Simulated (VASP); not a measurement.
**HgS under changes of volume**

One of the cells (22.170 Å³/atom); the others are scaled copies at fixed shape and fractional positions:

```
Hg S
1.0
     0.00000    2.80925    2.80925
     2.80925    0.00000    2.80925
     2.80925    2.80925    0.00000
Hg S
1 1
Cartesian
  0.0000 0.0000 0.0000
  2.8092 2.8092 2.8092
```

Measurements of this composition are mostly on another form, of space group No. 152.

```yaml
Program: VASP 6.6.1
Functional: PBE
Potentials_or_basis: VASP PAW PBE potentials, release 64 (Hg, S)
Cutoff: 520 eV
k_mesh: 8 × 8 × 8
Occupations: fermi-dirac, width 0.05 eV
Spin: no spin polarisation
```

```csv
volume (Å³/atom),energy over the lowest point (meV/atom),pressure (GPa)
20.431,15.05,4.5
20.866,5.24,2.7
21.301,0.00,1.1
22.170,?,?
22.605,6.62,-2.6
23.040,14.87,-3.6
```

Question: What does the run at 22.170 Å³/atom give?

Answer: Energy over the lowest point 1.12 meV/atom; pressure -1.5 GPa.

Worked out: A Birch-Murnaghan fit of order 3 (a polynomial in V^(-2/3)) to the other rows has its minimum at 21.66 Å³/atom with B0 = V·E''(V) = 67 GPa and B' = 5.2. It gives 1.14 meV/atom at 22.170 Å³/atom, against the run's 1.12, and -dE/dV = -1.5 GPa, against -1.5.

Energies are extrapolated to zero smearing.

Run times: 6 timed runs behind this (PBE equation of state; inputs of 2 atoms) needed 10 to 12 s of wall time each (median 11 s), on one MPI rank of Intel Xeon 6975P-C (Granite Rapids). Launch command: `mpirun -np 1 vasp_std > vasp.out`. The hosts were shared, so the times are rough.
